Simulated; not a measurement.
# MgO2: the band gap up the ladder of functionals

One table from this session's results is given with a row withheld; the runs are named, their logs left out.

The runs shown are made with an electronic-structure code. PAW datasets, plane waves. Computed at 0 K without zero-point motion; spin polarisation is off.

### The system as given

The cell was relaxed beforehand with r2SCAN.

Space group Pa-3 (No. 205), cubic; a = 4.834 Å in the conventional setting, 9.41 Å³ an atom. Around Mg lie 6 O at 2.08 Å; around O lie 1 O at 1.49 Å and 3 Mg at 2.08 Å.

Structure file:

```
CELL_PARAMETERS angstrom
4.83399 0.00000 0.00000
0.00000 4.83399 0.00000
0.00000 0.00000 4.83399
ATOMIC_POSITIONS crystal
Mg 0.00000 0.50000 0.50000
Mg 0.50000 0.50000 0.00000
Mg 0.50000 0.00000 0.50000
Mg 0.00000 0.00000 0.00000
O 0.41116 0.08884 0.91116
O 0.08884 0.91116 0.41116
O 0.91116 0.41116 0.08884
O 0.58884 0.58884 0.58884
O 0.41116 0.41116 0.41116
O 0.08884 0.58884 0.91116
O 0.91116 0.08884 0.58884
O 0.58884 0.91116 0.08884
```

Set-up of the first run:

Input file input.yaml:

```yaml
crystal:
  lattice:
    - [4.8339881445, 0.0, 0.0]
    - [0.0, 4.8339881445, 0.0]
    - [0.0, 0.0, 4.8339881445]
  atoms:
    - { symbol: Mg, position: [0.0, 0.5, 0.5] }
    - { symbol: Mg, position: [0.5, 0.5, 0.0] }
    - { symbol: Mg, position: [0.5, 0.0, 0.5] }
    - { symbol: Mg, position: [0.0, 0.0, 0.0] }
    - { symbol: O, position: [0.4111601957, 0.0888398043, 0.9111601957] }
    - { symbol: O, position: [0.0888398043, 0.9111601957, 0.4111601957] }
    - { symbol: O, position: [0.9111601957, 0.4111601957, 0.0888398043] }
    - { symbol: O, position: [0.5888398043, 0.5888398043, 0.5888398043] }
    - { symbol: O, position: [0.4111601957, 0.4111601957, 0.4111601957] }
    - { symbol: O, position: [0.0888398043, 0.5888398043, 0.9111601957] }
    - { symbol: O, position: [0.9111601957, 0.0888398043, 0.5888398043] }
    - { symbol: O, position: [0.5888398043, 0.9111601957, 0.0888398043] }
kpoints:
  mp_grid: { grid: [6, 6, 6] }
  band_path:
    path:
      - [[0.0, 0.0, 0.0], [-1.097876295154e-51, 0.5, -2.810913606151e-70], [0.5, 0.5, -1.411050603046e-35], [0.0, 0.0, 0.0], [0.5, 0.5, 0.5], [-1.097876295154e-51, 0.5, -2.810913606151e-70]]
      - [[0.5, 0.5, 0.5], [0.5, 0.5, -1.411050603046e-35], [0.5, -9.960357197973e-36, -1.411050603046e-35]]
    npoints: 10
hamiltonian:
  xc: pbe
scf:
  occupations: { method: fermi_dirac, width: 0.02 }
  n_extra_bands: 7
output:
  forces: true
  stress: true
  eigenvalues: true
  write_density: true
  write_potential: true
  elf: true
  volumetric_format: npy
```

Steps of the session up to this table: Band structure with PBE; Single point with r2SCAN; HSE06 at the same geometry; PBE0.

One table of the session follows, with a row left open; its other results are not shown here.

| level | gap (eV) |
| --- | --- |
| PBE | ? |
| r2SCAN | 4.69 |
| HSE06 | 6.35 |
| PBE0 | 7.14 |

Q: Estimate the row for PBE from the others.

The run gave: gap (eV): 4.03. In the column «gap (eV)» it is the lowest.

Meshes: PBE 6×6×6, r2SCAN 6×6×6, HSE06 4×4×4, PBE0 4×4×4

What this shows: PBE gives the least gap, 4.03 eV, and PBE0 the largest, 7.14 eV. Against HSE06, PBE is short by 2.32 eV, at 63 % of it, and r2SCAN 74 %. PBE0 lies 0.78 eV above HSE06, which differs from it by screening the long-range exchange.

To keep in mind: Warnings in the runs' records: stress scf threshold loose, stress exchange threshold loose.

Wall times with 12 atoms in the input: r2SCAN single point, 2.2 s; PBE band structure, 2.3 s; HSE06 single point, 39 s; PBE0 single point, 41 s. They ran on one NVIDIA H100 GPU, with 2 threads of AMD EPYC 7R13 (Zen 3). This isn't a like-for-like benchmark. The hosts were shared with other jobs. The program was a development build.
